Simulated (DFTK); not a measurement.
# AlBW (Cmcm) in DFTK: reference runs

Reference runs on AlBW: the cell as given.

All numbers are computed with DFTK 0.8.2; they aren't measurements. Logs are shortened: lines on timing, memory, paths and dates and some standing lists are left out, and cuts for length are marked.

### 1 Starting point

Symmetry: Cmcm, No. 63, orthorhombic system. The conventional cell has a = 3.206 Å, b = 13.917 Å, c = 3.104 Å, α = 90.00°, β = 90.00°, γ = 90.00°. Around W (site symmetry m2m) lie 6 B at 2.36 Å and 4 Al at 2.70 Å. Al (site symmetry m2m) has 1 B at 2.30 Å and 4 Al at 2.63 Å as nearest neighbours. B (site symmetry m2m) is surrounded by 2 B at 1.83 Å.

The cell comes from a database or a generator and needn't be the stable form of this composition.

### 2 Single point, PBEsol

run.jl

```julia
using DFTK
using PseudoPotentialData
using Unitful, UnitfulAtomic
using LinearAlgebra, Printf
include("save.jl")
disable_threading()

# lattice vectors are the columns
lattice = austrip(1u"Å") * [    1.60298037     1.60298037            0.0;
              -6.95869978     6.95869978            0.0;
                      0.0            0.0     3.10444525]
symbols   = [:W, :W, :Al, :Al, :B, :B]
positions = [[0.90958175, 0.09041825, 0.25],
             [0.09041825, 0.90958175, 0.75],
             [0.30013847, 0.69986153, 0.75],
             [0.69986153, 0.30013847, 0.25],
             [0.46548471, 0.53451529, 0.75],
             [0.53451529, 0.46548471, 0.25]]
pseudopotentials = PseudoFamily("dojo.nc.sr.pbesol.v0_4_1.standard.upf")
elements = Dict(s => ElementPsp(s, pseudopotentials) for s in unique(symbols))
atoms    = [elements[s] for s in symbols]

build_model(lattice, positions; symmetries=true) =
    model_DFT(lattice, atoms, positions;
              functionals=PBEsol(),
              temperature=austrip(0.05u"eV"),
              smearing=Smearing.FermiDirac(),
              symmetries)
Ecut  = 38.0  # hartree
kgrid = [9, 9, 9]
tol   = 1e-6
to_GPa = ustrip(uconvert(u"GPa", 1u"hartree/bohr^3"))

model = build_model(lattice, positions)
basis = PlaneWaveBasis(model; Ecut, kgrid)
display(basis)
scfres = self_consistent_field(basis;
                               tol,
                               nbandsalg=AdaptiveBands(model; n_bands_converge=25))
display(scfres.energies)
@printf "Fermi level: %.6f eV\n" ustrip(auconvert(u"eV", something(scfres.εF, NaN)))
forces = compute_forces_cart(scfres)
println("Forces (eV/Å)")
for (s, f) in zip(symbols, forces)
    @printf "%-3s %12.6f %12.6f %12.6f\n" s ustrip.(auconvert.(u"eV/Å", f))...
end
stress = compute_stresses_cart(scfres)
println("Stress (GPa)")
display(round.(stress * to_GPa; digits=4))
println("Levels at the first k-point (eV): ", round.(ustrip.(auconvert.(u"eV", scfres.eigenvalues[1][1:scfres.n_bands_converge])); digits=4))
save_scf!(scfres; forces, stress)
```

Potentials or basis: dojo.nc.sr.pbesol.v0_4_1.standard.upf (PBEsol).

On the command line:

```console
$ julia --threads=1 run.jl  # save.jl only writes the numbers to a file and isn't shown; printed stress counts tension as positive; times include loading and compiling
```

Log:

```text
PlaneWaveBasis discretization:

    Ecut                 : 38.0 Ha
    fft_size             : (80, 80, 36), 230400 total points
    kgrid                : MonkhorstPack([9, 9, 9])
    num.   red. kpoints  : 729
    num. irred. kpoints  : 125

    Discretized Model(gga_x_pbe_sol+gga_c_pbe_sol, 3D):
        lattice (in Bohr)    : [3.02919   , 3.02919   , 0         ]
                               [-13.15    , 13.15     , 0         ]
                               [0         , 0         , 5.86655   ]
        unit cell volume     : 467.38 Bohr³

        atoms                : Al₂B₂W₂
        pseudopot. family    : PseudoFamily("dojo.nc.sr.pbesol.v0_4_1.standard.upf")

        num. electrons       : 40
        spin polarization    : none
        temperature          : 0.0018375 Ha
        smearing             : DFTK.Smearing.FermiDirac()

        terms                : Kinetic()
                               AtomicLocal()
                               AtomicNonlocal()
                               Ewald(nothing)
                               PspCorrection()
                               Hartree()
                               Xc(gga_x_pbe_sol, gga_c_pbe_sol)
                               Entropy()
n     Energy            log10(ΔE)   log10(Δρ)   Diag   Δtime
---   ---------------   ---------   ---------   ----   ------
  1   -162.0973713279                   -0.60    9.0     105s
  2   -162.2413479718       -0.84       -1.12    3.6    62.2s
  3   -162.2495472272       -2.09       -1.59    5.0    74.4s
  4   -162.2499088933       -3.44       -2.31    1.2    40.8s
  5   -162.2499797084       -4.15       -2.82    4.9    67.1s
  6   -162.2499845069       -5.32       -3.34    2.8    58.5s
  7   -162.2499848267       -6.50       -3.94    4.1    59.0s
  8   -162.2499848421       -7.81       -4.40    3.9    58.9s
  9   -162.2499848486       -8.18       -5.07    3.1    55.4s
 10   -162.2499848489       -9.55       -5.65    4.7    68.9s
 11   -162.2499848489      -11.14       -6.42    3.8    58.0s
Energy breakdown (in Ha):
    Kinetic             46.8336927
    AtomicLocal         -128.7615712
    AtomicNonlocal      26.1590656
    Ewald               -107.9850012
    PspCorrection       2.6360436
    Hartree             36.6370697
    Xc                  -37.7689195
    Entropy             -0.0003646

    total               -162.249984848935
Fermi level: 14.912791 eV
Forces (eV/Å)
W       0.000000    -0.132434    -0.000000
W      -0.000000     0.132434    -0.000000
Al     -0.000000     0.018330    -0.000000
Al     -0.000000    -0.018330     0.000000
B      -0.000000    -0.058040     0.000000
B       0.000000     0.058040    -0.000000
Stress (GPa)
3×3 StaticArraysCore.SMatrix{3, 3, Float64, 9} with indices SOneTo(3)×SOneTo(3):
  1.8022  -0.0     0.0
 -0.0      0.9961  0.0
  0.0      0.0     1.3218
Levels at the first k-point (eV): [-59.3957, -59.3721, -23.7955, -23.6714, -23.6144, -23.5803, -23.4836, -23.4521, 1.0842, 4.7811, 5.0902, 10.0708, 10.2666, 10.3343, 10.3515, 10.7959, 11.8558, 14.2584, 14.9961, 15.2864, 15.9466, 16.0342, 16.9624, 17.2816, 18.1253]
```

Run time: 19 min. Hardware: 1 thread of Intel Xeon 6975P-C (Granite Rapids), shared host; peak memory 7.2 GiB.

What came out:

```
Free energy            : -4415.0470 eV
Pressure               : -1.4 GPa
Largest force          : 0.132 eV/Å
Band gap on the k mesh : none (metal or under the smearing width)
```

Forces on the atoms (eV/Å):
```
W    0.000 -0.132  0.000
W    0.000  0.132  0.000
Al   0.000  0.018  0.000
Al   0.000 -0.018  0.000
B    0.000 -0.058  0.000
B    0.000  0.058  0.000
```

Stress tensor (GPa, compression positive):
```
-1.80  0.00  0.00
 0.00 -1.00  0.00
 0.00  0.00 -1.32
```

The run has no spin-orbit coupling, so splittings on W are missing.
